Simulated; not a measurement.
## LiHg: elastic constants from stress and strain

```yaml
crystal:
  lattice:
    - [3.28700, 0.00000, 0.00000]
    - [0.00000, 3.28700, 0.00000]
    - [0.00000, 0.00000, 3.28700]
  atoms:
    - { symbol: Li, position: [0.00000, 0.00000, 0.00000] }
    - { symbol: Hg, position: [0.50000, 0.50000, 0.50000] }
```

Atoms are numbered in the order listed.

The cell is COD entry 9008816, as deposited and not checked against the literature; nothing was relaxed.

No spin–orbit coupling, which matters for the heavy atoms here.

Method: DFT, PBE, all-electron LAPW, scalar-relativistic.

Numerical set-up: a Γ-centred 12×12×12 k mesh, Fermi–Dirac smearing of 0.05 eV, basis error target 0.25 meV/atom, no spin polarisation.

The unstrained cell is at 1.67 GPa. Large strains and very small stresses are left out. Each strain is applied once, with fractional coordinates held (clamped ions), and σ below is the change of stress, positive in tension. One finite strain gives stress–strain coefficients at this pressure with an error of the order of the strain times third-order constants, a few per cent for each per cent of strain. In a metal the k mesh adds noise of tens of per cent to soft shears.

Q: Estimate the stiffness probed by this change, and the stress that it gives: equal xy, yz and zx engineering shear strains of -1.5 %.

A: σxy = -0.52 GPa and γxy = 2εxy = -0.0150, so C44 (clamped ions) = σxy/γxy = 35 GPa.

Q: Estimate the stiffness probed by this change, and the stress that it gives: xy engineering shear strain of +1.5 %.

A: σxy = 0.50 GPa and γxy = 2εxy = 0.0150, so C44 (clamped ions) = σxy/γxy = 33 GPa.

Run times: 3 timed runs behind this (inputs of 2 atoms) took 14 to 53 s of wall time each, on one thread of AMD EPYC 9R14 (Zen 4), where recorded. Some hosts were shared, so the times are rough. The program was a development build.
